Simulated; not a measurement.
Runs of the program on InSe. The structure is trigonal, space group R3m (No. 160). The conventional cell has a = 4.000 Å, b = 4.000 Å, c = 25.320 Å, α = 90.00°, β = 90.00°, γ = 120.00°. Around In (site symmetry 3m) lie 3 Se at 2.63 Å and 1 In at 2.82 Å. In (site symmetry 3m) has 3 Se at 2.64 Å and 1 In at 2.82 Å as nearest neighbours. Se (site symmetry 3m) has 3 In at 2.63 Å as nearest neighbours. Se (site symmetry 3m) has 3 In at 2.64 Å as nearest neighbours.

| task | level | spin | cell | k mesh | cutoff (eV) | points for each segment of the path | gap on the mesh (eV) | pressure (GPa) | relaxed volume (Å³/atom) | largest force (eV/Å) |
| --- | --- | --- | --- | --- | --- | --- | --- | --- | --- | --- |
| relaxation of cell and atoms | PBE+D3(BJ) | off | relaxed | 8 × 8 × 8 | 420 | - | - | 0.0 | 29.32 | 0.01 |
| band structure | PBEsol | SOC, no magnetisation | as given | 6 × 6 × 6 | 420 | 14 | 0.32 | (b) | - | (a) |
| relaxation of cell and atoms | revPBE+D4 | off | relaxed | 8 × 8 × 8 | 420 | - | 0.37 | 0.0 | 28.85 | - |
| relaxation of cell and atoms | PBE+D4 | off | relaxed | 8 × 8 × 8 | 420 | - | - | 0.0 | 29.21 | 0.01 |
| band structure | r2SCAN | off | as given | 8 × 8 × 8 | 500 | 14 | 0.87 | 1.1 | - | 0.24 |
| relaxation of cell and atoms | revPBE+D3(BJ) | off | relaxed | 8 × 8 × 8 | 420 | - | 0.38 | 0.0 | 28.69 | - |
| relaxation of cell and atoms | RPBE | off | relaxed | 8 × 8 × 8 | 420 | - | 1.06 | 0.0 | 39.10 | 0.01 |
| band structure | BLYP | off | as given | 8 × 8 × 8 | 420 | 14 | 0.37 | 5.7 | - | 0.44 |

Alike in all rows: potentials or basis built-in PAW; smearing fermi-dirac 0.05 eV.

Problem. Fill in the values left out.

Solution. (a) 0.30; (b) 0.2.

Caveats: the PAW data sets come from PBE, with cores solved anew for the run's functional, which leaves a small shift of forces and pressure (some runs); the plane-wave basis is chosen anew once the cell has moved, so the energies of steps on either side of that aren't comparable (some runs); spin-orbit coupling is left out, which moves the levels of the heavy elements (some runs); the volume moved by over 15 % (some runs); the volume moved by +34 % from the deposited cell, more than functionals usually miss (some runs).

A k mesh can miss the band edges, and rows without SOC leave out spin-orbit coupling on In, Se.

Timing: 8 timed runs behind this (inputs of 4 atoms) needed 44 s to 6.5 min of wall time each (median 1.9 min), on 2 threads of Intel Xeon at 2.5 GHz (Skylake/Cascade Lake). Among them: BLYP band structure, 44 s; r2SCAN band structure, 76 s; PBE+D4 cell relaxation, 1.7 min; revPBE+D4 cell relaxation, 2.1 min; PBEsol band structure with spin-orbit coupling, 3.8 min; RPBE cell relaxation, 6.5 min. Launch command: `dft run input.yaml --threads 2 --pin off --max-ram 5632MiB --backend cpu --events-out ev --progress --plain --runs-dir out`. Each time covers all that its run computed. The hosts were shared, so the times are rough. The program was a development build.
